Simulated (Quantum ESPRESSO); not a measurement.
Set up this calculation in Quantum ESPRESSO 7.5, as the native input.

```yaml
Task: band structure
Functional: PBEsol
Potentials_or_basis: GBRV 1.5 PBEsol
Cutoff: 612 eV
Density_cutoff: 4898 eV
k_mesh: 7 × 7 × 7
Occupations: fermi-dirac, width 0.05 eV
Spin: collinear spin, ferromagnetic start
Starting_moments: "[0.0, 0.0, 0.0, 1.0] μB"
Mixing_beta: 0.3
Most_SCF_iterations: 120
SCF_threshold: 8e-10 Ry
```

The system is NiPt3.

```xyz
4
Lattice="3.8550 0.0000 0.0000 0.0000 3.8550 0.0000 0.0000 0.0000 3.8550" Properties=species:S:1:pos:R:3 pbc="T T T"
Pt    1.9275    1.9275    0.0000
Pt    1.9275    0.0000    1.9275
Pt    0.0000    1.9275    1.9275
Ni    0.0000    0.0000    0.0000
```

The cell comes from a database or a generator and needn't be the stable form of this composition.

The input as run:

pw.in

```
&CONTROL
  calculation = 'scf'
  prefix = 'pwscf'
  outdir = './tmp'
  pseudo_dir = './pseudo'
  tprnfor = .true.
  tstress = .true.
  disk_io = 'low'
/
&SYSTEM
  ibrav = 0
  nat = 4
  ntyp = 2
  ecutwfc = 45
  ecutrho = 360
  nbnd = 47
  occupations = 'smearing'
  smearing = 'fd'
  degauss = 0.00367493
  nspin = 2
  starting_magnetization(1) = 0
  starting_magnetization(2) = 0.0556
/
&ELECTRONS
  conv_thr = 8d-10
  electron_maxstep = 120
  mixing_beta = 0.3
/
ATOMIC_SPECIES
Pt   195.0840 pt_pbesol_v1.4.uspp.F.UPF
Ni    58.6934 ni_pbesol_v1.4.uspp.F.UPF
CELL_PARAMETERS angstrom
   3.8550366000    0.0000000000    0.0000000000
   0.0000000000    3.8550366000    0.0000000000
   0.0000000000    0.0000000000    3.8550366000
ATOMIC_POSITIONS crystal
Pt     0.5000000000    0.5000000000    0.0000000000
Pt     0.5000000000    0.0000000000    0.5000000000
Pt     0.0000000000    0.5000000000    0.5000000000
Ni     0.0000000000    0.0000000000    0.0000000000
K_POINTS automatic
7 7 7 0 0 0
```

bands.in

```
&CONTROL
  calculation = 'bands'
  prefix = 'pwscf'
  outdir = './tmp'
  pseudo_dir = './pseudo'
  disk_io = 'low'
  verbosity = 'high'
/
&SYSTEM
  ibrav = 0
  nat = 4
  ntyp = 2
  ecutwfc = 45
  ecutrho = 360
  nbnd = 47
  occupations = 'smearing'
  smearing = 'fd'
  degauss = 0.00367493
  nspin = 2
  starting_magnetization(1) = 0
  starting_magnetization(2) = 0.0556
/
&ELECTRONS
  conv_thr = 1d-08
  electron_maxstep = 120
  mixing_beta = 0.3
  diago_full_acc = .true.
  startingwfc = 'random'
/
ATOMIC_SPECIES
Pt   195.0840 pt_pbesol_v1.4.uspp.F.UPF
Ni    58.6934 ni_pbesol_v1.4.uspp.F.UPF
CELL_PARAMETERS angstrom
   3.8550366000    0.0000000000    0.0000000000
   0.0000000000    3.8550366000    0.0000000000
   0.0000000000    0.0000000000    3.8550366000
ATOMIC_POSITIONS crystal
Pt     0.5000000000    0.5000000000    0.0000000000
Pt     0.5000000000    0.0000000000    0.5000000000
Pt     0.0000000000    0.5000000000    0.5000000000
Ni     0.0000000000    0.0000000000    0.0000000000
K_POINTS crystal
60
 0.0000000000  0.0000000000  0.0000000000 1
 0.0000000000  0.0714285714  0.0000000000 1
 0.0000000000  0.1428571429  0.0000000000 1
 0.0000000000  0.2142857143  0.0000000000 1
 0.0000000000  0.2857142857  0.0000000000 1
 0.0000000000  0.3571428571  0.0000000000 1
 0.0000000000  0.4285714286  0.0000000000 1
 0.0000000000  0.5000000000  0.0000000000 1
 0.0714285714  0.5000000000  0.0000000000 1
 0.1428571429  0.5000000000  0.0000000000 1
 0.2142857143  0.5000000000  0.0000000000 1
 0.2857142857  0.5000000000  0.0000000000 1
 0.3571428571  0.5000000000  0.0000000000 1
 0.4285714286  0.5000000000  0.0000000000 1
 0.5000000000  0.5000000000  0.0000000000 1
 0.4545454545  0.4545454545  0.0000000000 1
 0.4090909091  0.4090909091  0.0000000000 1
 0.3636363636  0.3636363636  0.0000000000 1
 0.3181818182  0.3181818182  0.0000000000 1
 0.2727272727  0.2727272727  0.0000000000 1
 0.2272727273  0.2272727273  0.0000000000 1
 0.1818181818  0.1818181818  0.0000000000 1
 0.1363636364  0.1363636364  0.0000000000 1
 0.0909090909  0.0909090909  0.0000000000 1
 0.0454545455  0.0454545455  0.0000000000 1
 0.0000000000  0.0000000000  0.0000000000 1
 0.0357142857  0.0357142857  0.0357142857 1
 0.0714285714  0.0714285714  0.0714285714 1
 0.1071428571  0.1071428571  0.1071428571 1
 0.1428571429  0.1428571429  0.1428571429 1
 0.1785714286  0.1785714286  0.1785714286 1
 0.2142857143  0.2142857143  0.2142857143 1
 0.2500000000  0.2500000000  0.2500000000 1
 0.2857142857  0.2857142857  0.2857142857 1
 0.3214285714  0.3214285714  0.3214285714 1
 0.3571428571  0.3571428571  0.3571428571 1
 0.3928571429  0.3928571429  0.3928571429 1
 0.4285714286  0.4285714286  0.4285714286 1
 0.4642857143  0.4642857143  0.4642857143 1
 0.5000000000  0.5000000000  0.5000000000 1
 0.4545454545  0.5000000000  0.4545454545 1
 0.4090909091  0.5000000000  0.4090909091 1
 0.3636363636  0.5000000000  0.3636363636 1
 0.3181818182  0.5000000000  0.3181818182 1
 0.2727272727  0.5000000000  0.2727272727 1
 0.2272727273  0.5000000000  0.2272727273 1
 0.1818181818  0.5000000000  0.1818181818 1
 0.1363636364  0.5000000000  0.1363636364 1
 0.0909090909  0.5000000000  0.0909090909 1
 0.0454545455  0.5000000000  0.0454545455 1
 0.0000000000  0.5000000000  0.0000000000 1
 0.5000000000  0.5000000000  0.0000000000 1
 0.5000000000  0.5000000000  0.0625000000 1
 0.5000000000  0.5000000000  0.1250000000 1
 0.5000000000  0.5000000000  0.1875000000 1
 0.5000000000  0.5000000000  0.2500000000 1
 0.5000000000  0.5000000000  0.3125000000 1
 0.5000000000  0.5000000000  0.3750000000 1
 0.5000000000  0.5000000000  0.4375000000 1
 0.5000000000  0.5000000000  0.5000000000 1
```

Potentials or basis: GBRV 1.5 PBEsol.

The run is started by

```sh
$ OMP_NUM_THREADS=1 mpirun -n 2 pw.x -nk 2 -in pw.in > pw.out
$ OMP_NUM_THREADS=1 mpirun -n 2 pw.x -nk 2 -in bands.in > bands.out
```

It gave:

| Property | Result |
| --- | --- |
| Pressure | -7.1 GPa |
| Band gap on the k mesh | none (metal or under the smearing width) |
| Net moment | 0.94 μB per cell |
| Absolute moment | 1.05 μB per cell |
| Site moments | Pt +0.11; Ni +0.66 μB |
| Valence electrons inside the program's atomic spheres | Pt 13.91; Ni 17.08 |

Caveat: spin-orbit coupling is left out, which moves the levels of the heavy elements.

Run time: 110 s on 2 MPI ranks on Arm Neoverse V2, with other jobs on the host, peak memory 0.32 GiB a rank.
